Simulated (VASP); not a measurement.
## VASP inputs for MoSe₂ (strained database structure)

INCAR

```
ENCUT = 520
SIGMA = 0.02
NSW = 0
GGA = PE
PREC = Accurate
EDIFF = 1E-7
NELM = 120
IBRION = -1
LCHARG = .FALSE.
ISMEAR = -1
LWAVE = .FALSE.
ISIF = 2
NBANDS = 20
LASPH = .TRUE.
LREAL = .FALSE.
```

KPOINTS

```
KPOINTS created by Atomic Simulation Environment
0
Gamma
10 10 10
0 0 0
```

KPOINTS_OPT

```
special points
11
Reciprocal
0.0000000000 0.0000000000 0.0000000000 1
-0.5000000000 -0.5000000000 -0.5000000000 1
-0.5000000000 -0.1809127139 -0.8190872861 1
-0.1809127139 0.1809127139 -0.5000000000 1
0.0000000000 0.0000000000 -0.5000000000 1
0.0000000000 0.3404563569 -0.3404563569 1
-0.3404563569 0.0000000000 -0.6595436431 1
-0.5000000000 0.0000000000 -0.5000000000 1
-0.1628214425 0.1628214425 -0.5000000000 1
0.1536460000 0.4843750000 -0.1875000000 1
0.0000000000 0.1875000000 -0.1875000000 1
```

POSCAR

```
Mo Se
 1.0000000000000000
     1.5717789087191785    0.9074669760722609    6.7521454448977600
    -1.5717789087191785    0.9074669760722609    6.7521454448977600
     0.0000000000000000   -1.8149339520945214    6.7521454449044800
 Mo  Se
   1   2
Cartesian
  0.0000000000000000  0.0000000000333402 13.5069402388756892
 -0.0000000000000001  0.0000000000209085  8.4706166860921090
 -0.0000000000000000  0.0000000000124351  5.0377837522225413
```

VASP ran with the recommended PBE PAW datasets (26 valence electrons in the cell).

**Question.** What does this run give?

**Answer.** gap between bands v and c 0.99 eV; least direct gap 1.53 eV; pressure 11.6 GPa; largest force 0.27 eV/Å.

Band v is the last that the valence electrons fill when counted band by band, and c is the next. Levels in eV from the top of v:

| point | v−1 | v | c | c+1 |
| --- | --- | --- | --- | --- |
| Γ | -0.78 | -0.78 | 3.30 | 3.30 |
| T | -0.76 | -0.19 | 3.38 | 3.38 |
| H_2 | -2.47 | -0.01 | 2.04 | 2.23 |
| H_0 | -2.47 | -0.01 | 2.04 | 2.23 |
| L | -1.00 | -0.16 | 2.40 | 2.47 |
| S_0 | -2.50 | 0.00 | 2.01 | 2.23 |
| S_2 | -2.50 | 0.00 | 2.01 | 2.23 |
| F | -0.76 | -0.34 | 2.45 | 2.64 |

Timing: the PBE single point behind this (3 atoms in its input) took 8.2 min on one MPI rank of Intel Xeon Platinum 8488C. The command was `mpirun -np 1 vasp_std`. The host was shared, so the time is rough.
